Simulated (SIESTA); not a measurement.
MnPt:

```
Pt Mn
1.0
     2.83000    0.00000    0.00000
     0.00000    2.83000    0.00000
     0.00000    0.00000    3.66000
Pt Mn
1 1
Direct
  0.50000 0.50000 0.50000
  0.00000 0.00000 0.00000
```

- Program: SIESTA 5.4.2
- Task: single point
- Functional: PBEsol
- Potentials or basis: PseudoDojo 0.4 standard (PBEsol files)
- Basis: DZP (energy shift 0.003 Ry; two zetas on semicore shells)
- Grid cutoff: 800 Ry
- Energy shift: 0.003 Ry
- k mesh: 9 × 9 × 7
- Occupations: fermi-dirac, width 0.05 eV
- Spin: collinear spin, ferromagnetic start
- Starting moments: [0.0, 4.0] μB

On this cell: pressure -3.0 GPa; largest force under 0.003 eV/Å; net moment 4.21 μB per cell; site moments Pt +0.18; Mn +4.03 μB; band gap on the k mesh none (metal or under the smearing width).

The same run follows on a disturbed copy (atoms moved at random, drawn with an rms of 0.05 Å):

```
CELL_PARAMETERS angstrom
2.83000 0.00000 0.00000
0.00000 2.83000 0.00000
0.00000 0.00000 3.66000
ATOMIC_POSITIONS crystal
Pt 0.51022 0.50719 0.50277
Mn 0.00312 0.00425 0.99093
```

Task: What changes?

Result: The energy (extrapolated to zero smearing) moves by +4.3 meV/atom; pressure -2.8 GPa; largest force 0.369 eV/Å; net moment 4.22 μB per cell; site moments Pt +0.19; Mn +4.03 μB; band gap on the k mesh none (metal or under the smearing width).

Forces on the atoms (eV/Å):
```
Pt  -0.086 -0.035 -0.355
Mn   0.087  0.037  0.357
```

Stress tensor (GPa, compression positive):
```
-1.00  0.01  0.12
 0.01 -0.99  0.05
 0.12  0.05 -6.38
```

Caveats: short orbitals over semicore shells can move pressures by several GPa; the basis of atomic orbitals isn't converged, which shifts pressures, moduli and gaps.

Of two timed runs behind this (PBEsol single point; inputs of 2 atoms), the shorter took 1.8 min of wall time and the longer 1.9 min, on one thread of Intel Xeon Platinum 8488C (Sapphire Rapids). Launch command: `siesta < MnPt.fdf > MnPt.out 2>&1`. The hosts were shared, so the times are rough.
